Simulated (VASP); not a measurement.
# ZrS (Fm-3m) in VASP: a series of runs

One crystal, ZrS, is run at these levels: PBE, BLYP+D4; tasks: single point.

All numbers are computed with VASP 6.6.1; they aren't measurements. Logs are shortened: lines on timing, memory, paths and dates and some standing lists are left out, and cuts for length are marked.

### Step 1. The structure

Symmetry: Fm-3m, No. 225, cubic system. The conventional cell has a = 5.250 Å, b = 5.250 Å, c = 5.250 Å, α = 90.00°, β = 90.00°, γ = 90.00°. Around Zr (site symmetry m-3m) lie 6 S at 2.62 Å. Around S (site symmetry m-3m) lie 6 Zr at 2.62 Å.

### Step 2. Single point, PBE

Contents of INCAR:

```
ALGO = Normal
EDIFF = 1E-6
ENCUT = 520
GGA = PE
ISIF = 2
ISMEAR = -1
LASPH = True
LCHARG = False
LREAL = False
LWAVE = False
NBANDS = 16
NELM = 80
PREC = Accurate
SIGMA = 0.04
```

Contents of KPOINTS:

```
k-points
0
Gamma
  6 6 6
```

Contents of POSCAR:

```
ZrS
1.0
    0.0000000000      2.6250000000      2.6250000000
    2.6250000000      0.0000000000      2.6250000000
    2.6250000000      2.6250000000      0.0000000000
Zr S
1 1
Direct
    0.0000000000      0.0000000000      0.0000000000
    0.5000000000      0.5000000000      0.5000000000
```

Potentials or basis: VASP PAW PBE potentials, release 64 (Zr_sv, S).

Started as:

```
$ cat potpaw_PBE.64/Zr_sv/POTCAR potpaw_PBE.64/S/POTCAR > POTCAR
$ mpirun -np 1 vasp_std > vasp.out
```

OUTCAR:

```text
EDIFF = 1E-6
   ENCUT = 520
   GGA = PE
   ISIF = 2
   ISMEAR = -1
   LASPH = True
   LREAL = False
   NELM = 80
   PREC = Accurate

 ion  position               nearest neighbor table
   1  0.000  0.000  0.000-   2 2.62   2 2.62   2 2.62   2 2.62   2 2.62   2 2.62
   2  0.500  0.500  0.500-   1 2.62   1 2.62   1 2.62   1 2.62   1 2.62   1 2.62

  LATTYP: Found a face centered cubic cell.
 ALAT       =     5.2500000000

  Lattice vectors:

 A1 = (   0.0000000000,   2.6250000000,   2.6250000000)
 A2 = (   2.6250000000,   0.0000000000,   2.6250000000)
 A3 = (   2.6250000000,   2.6250000000,   0.0000000000)

Analysis of symmetry for initial positions (statically):
=====================================================================
 Subroutine PRICEL returns:
 Original cell was already a primitive cell.

 Routine SETGRP: Setting up the symmetry group for a
 face centered cubic supercell.

 Subroutine GETGRP returns: Found 48 space group operations
 (whereof 48 operations were pure point group operations)
 out of a pool of 48 trial point group operations.

The static configuration has the point symmetry O_h .

Analysis of symmetry for dynamics (positions and initial velocities):
=====================================================================
 Subroutine PRICEL returns:
 Original cell was already a primitive cell.

 Routine SETGRP: Setting up the symmetry group for a
 face centered cubic supercell.

 Subroutine GETGRP returns: Found 48 space group operations
 (whereof 48 operations were pure point group operations)
 out of a pool of 48 trial point group operations.

The dynamic configuration has the point symmetry O_h .

 Subroutine INISYM returns: Found 48 space group operations
 (whereof 48 operations are pure point group operations),
 and found     1 'primitive' translations

----------------------------------------------------------------------------------------

                                     Primitive cell

  volume of cell :      36.1758

  direct lattice vectors                    reciprocal lattice vectors
     0.000000000  2.625000000  2.625000000    -0.190476190  0.190476190  0.190476190
     2.625000000  0.000000000  2.625000000     0.190476190 -0.190476190  0.190476190
     2.625000000  2.625000000  0.000000000     0.190476190  0.190476190 -0.190476190

  length of vectors
     3.712310601  3.712310601  3.712310601     0.329914440  0.329914440  0.329914440

  position of ions in fractional coordinates (direct lattice)
     0.000000000  0.000000000  0.000000000
     0.500000000  0.500000000  0.500000000

  ion indices of the primitive-cell ions
   primitive index   ion index
                 1           1
                 2           2

----------------------------------------------------------------------------------------

 KPOINTS: k-points

Automatic generation of k-mesh.
 Grid dimensions read from file:
 generate k-points for:    6    6    6

 Generating k-lattice:

  Cartesian coordinates                     Fractional coordinates (reciprocal lattice)
    -0.031746032  0.031746032  0.031746032     0.166666667  0.000000000  0.000000000
     0.031746032 -0.031746032  0.031746032     0.000000000  0.166666667  0.000000000
     0.031746032  0.031746032 -0.031746032     0.000000000  0.000000000  0.166666667

  Length of vectors
     0.054985740  0.054985740  0.054985740

  Shift w.r.t. Gamma in fractional coordinates (k-lattice)
     0.000000000  0.000000000  0.000000000

 Subroutine IBZKPT returns following result:
 ===========================================

 Found     16 irreducible k-points:

 Following reciprocal coordinates:
            Coordinates               Weight
  0.000000  0.000000  0.000000      1.000000
  0.166667  0.000000  0.000000      8.000000
  0.333333  0.000000  0.000000      8.000000
  0.500000  0.000000  0.000000      4.000000
  0.166667  0.166667  0.000000      6.000000
  0.333333  0.166667  0.000000     24.000000
[... 8 lines left out ...]
 -0.333333  0.333333  0.166667     24.000000
 -0.333333  0.500000  0.166667     12.000000
   k-points           NKPTS =     16   k-points in BZ     NKDIM =     16   number of bands    NBANDS=     16
   number of dos      NEDOS =    301   number of ions     NIONS =      2
   total plane-waves  NPLWV =  21952
   dimension x,y,z NGX =    28 NGY =   28 NGZ =   28
   dimension x,y,z NGXF=    56 NGYF=   56 NGZF=   56
   ions per type =               1   1
   NGX,Y,Z   is equivalent  to a cutoff of  12.54, 12.54, 12.54 a.u.
   NGXF,Y,Z  is equivalent  to a cutoff of  25.08, 25.08, 25.08 a.u.
 SYSTEM =  unknown system
   PREC   = accura    normal or accurate (medium, high low for compatibility)
   ISTART =      0    job   : 0-new  1-cont  2-samecut
   ICHARG =      2    charge: 1-file 2-atom 10-const
   ISPIN  =      1    spin polarized calculation?
   LNONCOLLINEAR =      F non collinear calculations
   LSORBIT =      F    spin-orbit coupling
   LASPH  =      T    aspherical Exc in radial PAW
   ENCUT  =  520.0 eV  38.22 Ry    6.18 a.u.   6.90  6.90  6.90*2*pi/ulx,y,z
   NELM   =     80;   NELMIN=  2; NELMDL= -5     # of ELM steps
   EDIFF  = 0.1E-05   stopping-criterion for ELM
   LREAL  =      F    real-space projection
   EDIFFG = 0.1E-04   stopping-criterion for IOM
   NSW    =      0    number of steps for IOM
   IBRION =     -1    ionic relax: 0-MD 1-quasi-New 2-CG
   NFREE  =      0    steps in history (QN), initial steepest desc. (CG)
   ISIF   =      2    stress and relaxation
   ISYM   =      2    0-nonsym 1-usesym 2-fastsym
   POTIM  = 0.5000    time-step for ionic-motion
   TEBEG  =    0.0;   TEEND  =   0.0 temperature during run
   PSTRESS=    0.0 pullay stress
   NELECT =      18.0000    total number of electrons
   NUPDOWN=      -1.0000    fix difference up-down
   EMIN   =  10.00;   EMAX   =-10.00  energy-range for DOS
   EFERMI =   0.00;   METHOD = LEGACY
   ISMEAR =    -1;   SIGMA  =   0.04  broadening in eV -4-tet -1-fermi 0-gaus
   EFERMI_NEDOS =   21; number of points for ismear=-14 and -15
   IALGO  =     38    algorithm
   IMIX   =      4    mixing-type and parameters
     AMIX     =   0.40;   BMIX     =  1.00
     AMIX_MAG =   1.60;   BMIX_MAG =  1.00
  volume/ion in A,a.u.               =      18.09       122.06
  Fermi-wavevector in a.u.,A,eV,Ry     =   1.297258  2.451462 22.896950  1.682878
  Thomas-Fermi vector in A             =   2.428662
   LORBIT       =      0    0 simple, 1 ext, 2 COOP (PROOUT), +10 PAW based schemes
   GGA     = PE    functional components
   LHFCALC =     F    Hartree Fock is set to
   AEXX    =    0.0000 exact exchange contribution
   IVDW    =     0    specifies the selected vdW correction
   LEPSILON=     F    determine dielectric tensor
   LRPA    =     F    only Hartree local field effects (RPA)
 non-spin polarized calculation
  energy-cutoff  :      520.00
  volume of cell :       36.18
 maximum number of plane-waves:       983
   NGX = 13   NGY = 13   NGZ = 13

 number of electron      18.0000000 magnetization

 Free energy of the ion-electron system (eV)
  ---------------------------------------------------
  ext. energy  EPLUGINS =         0.00000000
  ---------------------------------------------------
  free energy    TOTEN  =       -15.36990246 eV

  energy without entropy =      -15.35659269  energy(sigma->0) =      -15.36324757

 E-fermi :  10.8278     XC(G=0): -11.3191

 val. band max:       10.7954606042   @ k =   0.3333   0.0000   0.0000
 cond. band min:      10.8360064522   @ k =  -0.3333   0.3333   0.1667
 fundamental gap:      0.0405458480
 Fermi energy:        10.8278433787

 k-point     1 :       0.0000    0.0000    0.0000
  band No.  band energies     occupation
      1     -39.3016      2.00000
      2     -17.2676      2.00000
      3     -17.2676      2.00000
      4     -17.2676      2.00000
      5      -5.1262      2.00000
      6       7.1780      2.00000
[... 8 lines left out ...]
     15      17.9251      0.00000
     16      22.9880      0.00000

 k-point     2 :       0.1667    0.0000    0.0000
  band No.  band energies     occupation
      1     -39.2952      2.00000
      2     -17.3560      2.00000
      3     -17.2753      2.00000
      4     -17.2753      2.00000
      5      -4.7935      2.00000
      6       5.6176      2.00000
[... 8 lines left out ...]
     15      18.7867      0.00000
     16      21.4967      0.00000

 k-point     3 :       0.3333    0.0000    0.0000
  band No.  band energies     occupation
      1     -39.2823      2.00000
      2     -17.5264      2.00000
      3     -17.2905      2.00000
      4     -17.2905      2.00000
      5      -4.0416      2.00000
      6       3.5969      2.00000
[... 8 lines left out ...]
     15      18.6854      0.00000
     16      18.6854      0.00000

 k-point     4 :       0.5000    0.0000    0.0000
  band No.  band energies     occupation
      1     -39.2759      2.00000
      2     -17.6087      2.00000
      3     -17.2981      2.00000
      4     -17.2981      2.00000
      5      -3.5942      2.00000
      6       2.7177      2.00000
[... 8 lines left out ...]
     15      16.5656      0.00000
     16      16.5656      0.00000
[... 172 lines left out ...]
 k-point    14 :       0.5000    0.3333    0.1667
  band No.  band energies     occupation
      1     -39.2740      2.00000
      2     -17.5047      2.00000
      3     -17.3845      2.00000
      4     -17.3280      2.00000
      5      -4.0108      2.00000
      6       3.7706      2.00000
[... 8 lines left out ...]
     15      17.0409      0.00000
     16      18.6505      0.00000

 k-point    15 :      -0.3333    0.3333    0.1667
  band No.  band energies     occupation
      1     -39.2698      2.00000
      2     -17.5127      2.00000
      3     -17.4161      2.00000
      4     -17.3478      2.00000
      5      -3.8922      2.00000
      6       3.8653      2.00000
[... 8 lines left out ...]
     15      18.2839      0.00000
     16      18.9301      0.00000

 k-point    16 :      -0.3333    0.5000    0.1667
  band No.  band energies     occupation
      1     -39.2678      2.00000
      2     -17.4947      2.00000
      3     -17.4145      2.00000
      4     -17.3862      2.00000
      5      -4.0661      2.00000
      6       4.5870      2.00000
[... 8 lines left out ...]
     15      18.4338      0.00000
     16      19.8264      0.00000

------------------------ aborting loop because EDIFF is reached ----------------------------------------

  FORCE on cell =-STRESS in cart. coord.  units (eV):
  Direction    XX          YY          ZZ          XY          YZ          ZX
  --------------------------------------------------------------------------------------
  -------------------------------------------------------------------------------------
  Total       -0.2916310     -0.2916310     -0.2916310      0.0000000     -0.0000000     -0.0000000
  in kB      -12.9159496    -12.9159496    -12.9159496      0.0000000     -0.0000000     -0.0000000
  external PRESSURE =     -12.9159496 kB  Pullay stress =       0.0000000 kB

 VOLUME and BASIS-vectors are now :
 -----------------------------------------------------------------------------
  energy-cutoff  :      520.00
  volume of cell :       36.18
      direct lattice vectors                 reciprocal lattice vectors
     0.000000000  2.625000000  2.625000000    -0.190476190  0.190476190  0.190476190
     2.625000000  0.000000000  2.625000000     0.190476190 -0.190476190  0.190476190
     2.625000000  2.625000000  0.000000000     0.190476190  0.190476190 -0.190476190

 POSITION                                       TOTAL-FORCE (eV/Angst)
 -----------------------------------------------------------------------------------
      0.00000      0.00000      0.00000         0.000000      0.000000     -0.000000
      2.62500      2.62500      2.62500        -0.000000      0.000000      0.000000
 -----------------------------------------------------------------------------------
    total drift:                                0.000000      0.000000      0.000000

  FREE ENERGIE OF THE ION-ELECTRON SYSTEM (eV)
  ---------------------------------------------------
  free  energy   TOTEN  =       -15.3699024558 eV

  energy  without entropy=      -15.3565926865  energy(sigma->0) =      -15.36324757
```

Wall time 6.2 s (1 thread of Intel Xeon 6975P-C (Granite Rapids), shared host); peak memory 0.15 GiB.

Results:

```
Free energy            : -15.3699 eV
Pressure               : -1.3 GPa
Band gap on the k mesh : none (metal or under the smearing width)
```

Levels at points of the mesh, in eV from the Fermi level:
```csv
k point,band 6,band 7,band 8,band 9,band 10,band 11,band 12,band 13
"(0.00, 0.00, 0.00)",-3.65,-3.65,-3.65,-1.45,-1.45,-1.45,-0.78,-0.78
"(0.50, 0.00, 0.00)",-8.11,-6.07,-6.07,1.35,1.35,1.66,1.82,5.47
"(0.50, 0.50, 0.00)",-6.37,-4.59,-4.59,-3.52,0.40,2.23,2.23,2.72
```

### Step 3. Single point, BLYP+D4, collinear spin, typed start

Contents of INCAR:

```
SYSTEM = ZrS
  PREC = Accurate
  ENCUT = 520
  EDIFF = 1E-6
  ISMEAR = 0
  SIGMA = 0.05
  LREAL = .False.
  LASPH = .True.
  NELM = 150
  ALGO = Fast
  ISIF = 2
  LWAVE = .False.
  LCHARG = .True.
  ISPIN = 2
  MAGMOM = 0.5 0
  LORBIT = 11
  LMAXMIX = 4
  GGA = B5
  ALDAX = 1.0
  AGGAX = 1.0
  AGGAC = 1.0
  ALDAC = 0.0
  IVDW = 13
  VDW_S6 = 1.0
  VDW_S8 = 2.34076671
  VDW_A1 = 0.44488865
  VDW_A2 = 4.0933009
  LELF = .True.
  LVHAR = .True.
  NBANDS = 20
```

Contents of KPOINTS:

```
regular mesh
0
Gamma
  9 9 9
  0 0 0
```

POSCAR is that of step 2.

Potentials or basis: VASP PAW PBE potentials, release 64 (Zr_sv, S).

Started as:

```
$ cat potpaw_PBE.64/Zr_sv/POTCAR potpaw_PBE.64/S/POTCAR > POTCAR
$ mpirun -np 1 vasp_std > vasp.out
```

It took 33 s on 1 thread of Intel Xeon 6975P-C (Granite Rapids), shared host; peak memory 0.19 GiB.

Results (log left out):

* Free energy: -14.8320 eV
* Pressure: -0.5 GPa
* Band gap on the k mesh: none (metal or under the smearing width)
* Net moment: 0.00 μB per cell
* Valence electrons inside the program's atomic spheres: Zr 9.84; S 3.82
* Dispersion energy per atom: -0.617 eV

Levels at points of the mesh, in eV from the Fermi level:
Spin up:
| k point | band 5 | band 6 | band 7 | band 8 | band 9 | band 10 | band 11 | band 12 | band 13 | band 14 |
| --- | --- | --- | --- | --- | --- | --- | --- | --- | --- | --- |
| (0.00, 0.00, 0.00) | -15.84 | -3.60 | -3.60 | -3.60 | -1.31 | -1.31 | -1.31 | -0.65 | -0.65 | 2.11 |
Spin down:
```tsv
k point	band 5	band 6	band 7	band 8	band 9	band 10	band 11	band 12	band 13	band 14
(0.00, 0.00, 0.00)	-15.84	-3.60	-3.60	-3.60	-1.31	-1.31	-1.31	-0.65	-0.65	2.11
```

Caveat: the PAW data sets were made with another functional, which shifts forces and pressure a little; pairwise dispersion overbinds metals, which lowers pressure and volume.

### Step 4. Single point, PBE

Contents of INCAR:

```
SYSTEM = ZrS
  ALGO = Fast
  EDIFF = 1E-6
  ENCUT = 520
  GGA = PE
  ISIF = 2
  ISMEAR = -1
  LASPH = .TRUE.
  LCHARG = .TRUE.
  LELF = .TRUE.
  LREAL = .FALSE.
  LVHAR = .TRUE.
  LWAVE = .FALSE.
  NBANDS = 16
  NELM = 100
  PREC = Accurate
  SIGMA = 0.04
```

Contents of KPOINTS:

```
k-points
0
G
  6 6 6
  0 0 0
```

POSCAR is that of step 3.

Started as:

```
$ cat potpaw_PBE.64/Zr_sv/POTCAR potpaw_PBE.64/S/POTCAR > POTCAR
$ mpirun -np 1 vasp_std > vasp.out
```

It took 21 s on 1 thread of Intel Xeon Platinum 8488C (Sapphire Rapids), shared host; peak memory 0.15 GiB.

It converged, with:

| Item | Value |
| --- | --- |
| Free energy | -15.3699 eV |
| Pressure | -1.3 GPa |
| Band gap on the k mesh | none (metal or under the smearing width) |

Levels at points of the mesh, in eV from the Fermi level:
```
           k point  band 7  band 8  band 9  band 10  band 11  band 12
(0.00, 0.00, 0.00)   -3.65   -3.65   -1.45    -1.45    -1.45    -0.78
(0.50, 0.00, 0.00)   -6.07   -6.07    1.35     1.35     1.66     1.82
(0.50, 0.50, 0.00)   -4.59   -4.59   -3.52     0.40     2.23     2.23
```

(Part 1 of 2 ends here.)
